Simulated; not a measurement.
Calculated ¹⁷O NMR of the central transition for VOF3

Cell: a Materials Project structure (computed, not necessarily an observed phase), taken as it stands.

Space group Pnc2 (No. 30); a = 4.8556, b = 5.1130, c = 11.7944 Å.

| site | Wyckoff | site symmetry | x | y | z |
| --- | --- | --- | --- | --- | --- |
| V1 | 2a | ..2 | 0.0000 | 0.0000 | 0.0941 |
| V2 | 2b | ..2 | 0.5000 | 0.0000 | 0.9292 |
| O | 4c | 1 | 0.2892 | 0.1710 | 0.0425 |
| F9 | 4c | 1 | 0.3733 | 0.2172 | 0.8249 |
| F10 | 4c | 1 | 0.8557 | 0.2248 | 0.1873 |
| F11 | 4c | 1 | 0.7957 | 0.2324 | 0.9499 |

One atom of each set is listed.

Level of theory: DFT, r2SCAN, plane waves and PAW, scalar-relativistic, 500 eV cutoff, Γ-centred 5×5×2 k-points, Fermi–Dirac smearing 0.02 eV.

¹⁷O has I = 5/2 and Q = -25.58 mb (Pyykkö 2018); at 35.2 T its Larmor frequency is ν₀ = 203.3 MHz. Only the quadrupole interaction is simulated: positions count from each site's isotropic chemical shift, and J coupling is left out, as are shift anisotropy and dipolar coupling, which fast spinning averages.

**Question.** Simulate the second-order pattern (fast magic-angle spinning, Gaussian broadening 0.01 kHz) of site O (2 V at 1.76–1.90 Å, angle 116°).

**Answer.** The calculation gives C_Q = 1.92 MHz and η = 0.85, so ν_Q = 0.287 MHz and the centre of gravity lies at -0.660 ppm (-0.134 kHz).

offset (kHz), height and a bar:
```
  -0.3194          0 
  -0.3085          1 
  -0.2977          7 ##
  -0.2868         11 ###
  -0.2759         18 #####
  -0.2651         19 ######
  -0.2542         20 ######
  -0.2433         21 ######
  -0.2324         22 #######
  -0.2216         24 #######
  -0.2107         25 ########
  -0.1998         27 ########
  -0.1890         30 #########
  -0.1781         35 ##########
  -0.1672         64 ###################
  -0.1563        100 ##############################
  -0.1455         92 ############################
  -0.1346         93 ############################
  -0.1237         78 #######################
  -0.1128         61 ##################
  -0.1020         52 ################
  -0.0911         47 ##############
  -0.0802         42 #############
  -0.0694         39 ############
  -0.0585         37 ###########
  -0.0476         34 ##########
  -0.0367         32 ##########
  -0.0259         31 #########
  -0.0150         29 #########
  -0.0041         20 ######
   0.0068          2 #
   0.0176          0
```

At this cell the r2SCAN pressure is -7 GPa, so with r2SCAN the cell would shrink if it were relaxed. The entry's cell may itself be off. The largest force is 1.3 eV/Å, so the atoms aren't at the calculated equilibrium and relaxing them would move these values.

Cost: the run behind this (20 atoms in its input) needed 2.3 min of wall time on one thread of Arm Neoverse V2. The command was `dft run input.yaml --threads 1 --pin off --max-ram 2560MiB --backend cpu --events-out ev --progress --plain --runs-dir out`. The host was shared, and the program was a development build.
